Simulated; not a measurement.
# How the equilibrium volume moves from PBEsol to LDA, BLYP

Computed equilibrium volume (Å³/atom) at each level. Volumes are each level's own minimum, from an equation of state or a relaxation of the cell. Not every cell is the stable form of its formula. Spin polarisation and spin-orbit coupling are off unless named.

- PBEsol: unnamed code (all-electron LAPW, scalar-relativistic); k meshes of 343 to 1331 points
- LDA: unnamed code (all-electron LAPW, scalar-relativistic); k meshes of 343 to 1331 points
- BLYP: unnamed code (all-electron LAPW, scalar-relativistic); k meshes of 343 to 1331 points

| crystal | PBEsol | LDA | BLYP |
| --- | --- | --- | --- |
| TiH (Fm-3m) | 8.902 | 8.641 | 9.443 |
| OsSi (Pm-3m) | 12.637 | 12.444 | 13.546 |
| CuS (Fm-3m) | 13.850 | 13.440 | 15.747 |
| LaS (Fm-3m) | 24.481 | 24.010 | 26.909 |
| LaP (Fm-3m) | 26.720 | 26.190 | 29.181 |
| LaTe (Fm-3m) | 32.675 | 31.951 | 36.431 |
| LaSb (Fm-3m) | 33.611 | 32.820 | 37.179 |

Task: How do the values move from PBEsol?

Result: LDA lies below PBEsol in 7 of 7 crystals, with a median shift of -2.2 % (-3.0 % for CuS to -1.5 % for OsSi). BLYP lies above PBEsol in 7 of 7 crystals, with a median shift of +9.9 % (+6.1 % for TiH to +13.7 % for CuS). The figures use the values as printed. Spin-orbit coupling, where left out, moves volumes and moduli of the heaviest elements a little. LDA stands for any of its common fits to the electron gas. Columns can differ in task within a row, which adds scatter of its own.

Timing: 21 timed runs behind this (inputs of 2 atoms) took 6.7 to 27 s of wall time each (median 13 s), on 1 to 2 threads of various AMD EPYC, Arm Neoverse and Intel Xeon processors. For example: LDA cell relaxation (6 runs), 7.7 to 22 s each on 1 to 2 threads; LDA equation of state, 24 s on 2 threads. This isn't a like-for-like benchmark. The hosts were shared, and the program was a development build.
